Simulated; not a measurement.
# ScIn3: properties at the relaxed cell

One table from this session's results is given with a row withheld; the runs are named, their logs left out.

Computed with an electronic-structure code (DFT PBEsol, scalar-relativistic, plane waves, PAW, unless a step's input says otherwise).

1 further run of the same task is left out (set aside as unsound or not needed).

**Starting point**

The structure is cubic, space group Pm-3m (No. 221). The conventional cell has a = 4.452 Å, b = 4.452 Å, c = 4.452 Å, α = 90.00°, β = 90.00°, γ = 90.00°. Sc (site symmetry m-3m) has 12 In at 3.15 Å in its first shell of neighbours. In (site symmetry 4/mmm) is surrounded by 4 Sc at 3.15 Å and 8 In at 3.15 Å.

Coordinates:

```xyz
4
Lattice="4.4517 0.0000 0.0000 0.0000 4.4517 0.0000 0.0000 0.0000 4.4517" Properties=species:S:1:pos:R:3 pbc="T T T"
Sc    0.0000    0.0000    0.0000
In    0.0000    2.2259    2.2259
In    2.2259    0.0000    2.2259
In    2.2259    2.2259    0.0000
```

It is the result of an earlier relaxation at this level (volume 22.06 Å³/atom; gap on the mesh: none (metal)).

The first run:

Contents of input.yaml:

```yaml
crystal:
  lattice:
    - [4.4517001573, 0.0, 0.0]
    - [0.0, 4.4517001573, 0.0]
    - [0.0, 0.0, 4.4517001573]
  atoms:
    - { symbol: Sc, position: [0.0, 0.0, 0.0] }
    - { symbol: In, position: [0.0, 0.5, 0.5] }
    - { symbol: In, position: [0.5, 0.0, 0.5] }
    - { symbol: In, position: [0.5, 0.5, 0.0] }
basis:
  ecutwfc: 420
kpoints:
  mp_grid: { grid: [10, 10, 10] }
  band_path:
    path:
      - [[0.0, 0.0, 0.0], [0.0, 0.5, 0.0], [0.5, 0.5, 0.0], [0.0, 0.0, 0.0], [0.5, 0.5, 0.5], [0.0, 0.5, 0.0]]
      - [[0.5, 0.5, 0.5], [0.5, 0.5, 0.0]]
    npoints: 14
hamiltonian:
  xc: pbesol
scf:
  occupations: { method: gaussian, width: 0.1 }
  n_extra_bands: 10
output:
  forces: true
  stress: true
  eigenvalues: true
  populations: true
  dos: { projected: true, de: 0.02, nscf_kmesh: { grid: [15, 15, 15] } }
  bader: true
  write_density: true
  write_potential: true
  elf: true
  volumetric_format: npy
```

The run is started by

```console
$ dft run input.yaml --threads 1 --pin off --max-ram 2560MiB --backend cpu --events-out ev --progress --plain --runs-dir out
```

Among the steps run: Electronic structure at the relaxed geometry; The cell scaled to 0.97 of its volume; Point at V/V0 = 1.03; Volume × 0.94; The cell scaled to 1.06 of its volume.

One table of the session follows, with a row left open; its other results are not shown here.

It belongs to the step «Fit of the equation of state». 

```
volume (Å³/atom)  energy above the lowest point (meV/atom)  pressure (GPa)
          20.732                                      18.5            4.73
          21.394                                       4.3            2.18
          22.056                                       0.0            0.00
          22.717                                         ?               ?
          23.379                                      14.9           -3.37
```

Estimate the missing values for volume (Å³/atom) = 22.717.

Worked estimate for «energy above the lowest point (meV/atom)». A straight line through the neighbours (22.056, 0.0) and (23.379, 14.9) gives 0.0 + (14.9 − 0.0) × (22.717 − 22.056) / (23.379 − 22.056) = 7.4; a parabola fitted to 3 rows on both sides gives 3.5.

The run gave: energy above the lowest point (meV/atom): 4.0; pressure (GPa): -1.83. In «energy above the lowest point (meV/atom)» the line misses by +3.4 and the parabola by -0.5.

Wall time of the runs with 4 atoms in the input, where recorded: PBEsol single point (5 runs), 8.4 to 43 s each on one thread of Arm Neoverse V1; PBEsol cell relaxation, 16 s on one thread of Intel Xeon 6975P-C (Granite Rapids). Each time covers all that its run computed. The hosts were shared with other jobs. The program was a development build.
